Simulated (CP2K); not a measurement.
## NbC (Niobocarbide) under changes of volume

One of the cells (11.158 Å³/atom); the others are scaled copies at fixed shape and fractional positions:

```
Nb C
1.0
     3.16013    0.00000    0.00000
     1.58007    2.73675    0.00000
     1.58007    0.91225    2.58024
Nb C
1 1
Cartesian
  0.0000 0.0000 0.0000
  3.1601 1.8245 1.2901
```

| Item | Value |
| --- | --- |
| Program | CP2K 2026.2 |
| Functional | PBEsol |
| Potentials or basis | POTENTIAL_UZH Nb GTH-PBE-q13, C GTH-PBE-q4; TZVP-MOLOPT-PBE-GTH basis |
| Density cutoff | 6123 eV |
| k mesh | 10 × 10 × 10 |
| Occupations | fermi-dirac, width 0.05 eV |
| Spin | no spin polarisation |

| volume (Å³/atom) | energy over the lowest point (meV/atom) | pressure (GPa) |
| --- | --- | --- |
| 10.488 | 42.30 | 21.9 |
| 10.711 | 17.69 | 13.6 |
| 10.934 | 3.96 | 6.2 |
| 11.158 | 0.00 | -0.4 |
| 11.381 | 4.84 | -6.4 |
| 11.604 | ? | ? |
| 11.827 | 37.49 | -16.6 |

Problem. What does the run at 11.604 Å³/atom give?

Solution. Energy over the lowest point 17.60 meV/atom; pressure -11.8 GPa.

Worked out: A Birch-Murnaghan fit of order 3 (a polynomial in V^(-2/3)) to the other rows has its minimum at 11.14 Å³/atom with B0 = V·E''(V) = 317 GPa and B' = 4.3. It gives 17.61 meV/atom at 11.604 Å³/atom, against the run's 17.60, and -dE/dV = -11.8 GPa, against -11.8.

Energies are extrapolated to zero smearing.

Caveats: the potentials were made for another functional, which shifts forces and pressure; the basis of atomic orbitals isn't converged, which shifts pressures, moduli and gaps.

Cost: 7 timed runs behind this (PBEsol single point; inputs of 2 atoms) took 2.8 to 5.8 min of wall time each (median 2.9 min), on one thread of Intel Xeon Platinum 8375C (Ice Lake). Launch command: `OMP_NUM_THREADS=1 cp2k.psmp -i nbc_eos.inp -o nbc_eos.out`. The hosts were shared, so the times are rough.
